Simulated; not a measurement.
Runs of the program on Li2S. The structure is cubic, space group Fm-3m (No. 225). The conventional cell has a = 5.689 Å, b = 5.689 Å, c = 5.689 Å, α = 90.00°, β = 90.00°, γ = 90.00°. Around S (site symmetry m-3m) lie 8 Li at 2.46 Å. Li (site symmetry -43m) is surrounded by 4 S at 2.46 Å.

```tsv
task	level	cell	k mesh	smearing	atoms under strain	gap on the mesh (eV)	pressure (GPa)	relaxed volume (Å³/atom)
relaxation of cell and atoms	revPBE	relaxed	8 × 8 × 8	fermi-dirac 0.05 eV	-	3.54	0.0	16.04
single point	PBE	as given	8 × 8 × 8	gaussian 0.019 eV	-	3.39	0.4	-
elastic constants	LDA	as given	6 × 6 × 6	fixed	relaxed	3.17	-2.6	-
relaxation of cell and atoms	BLYP	relaxed	8 × 8 × 8	fermi-dirac 0.05 eV	-	(b)	0.0	(a)
single point	PBE	as given	8 × 8 × 8	gaussian 0.024 eV	-	3.39	0.4	-
```

Alike in all rows: potentials or basis built-in PAW; no spin polarisation; cutoff (eV) 420.

Question: Estimate the missing entries.

Answer: (a) 15.93; (b) 3.65.

Caveats: the PAW data sets come from PBE, with cores solved anew for the run's functional, which leaves a small shift of forces and pressure (some runs); the plane-wave basis is chosen anew once the cell has moved, so the energies of steps on either side of that aren't comparable (some runs).

A k mesh can miss the band edges.

Time and hardware: 5 timed runs behind this (inputs of 3 atoms) took 0.76 to 4.7 s of wall time each (median 2.4 s), on 2 threads of Intel Xeon Platinum 8175M (Skylake/Cascade Lake) or Intel Xeon Platinum 8259CL (Skylake/Cascade Lake). The hosts were shared with other jobs. The program was a development build.
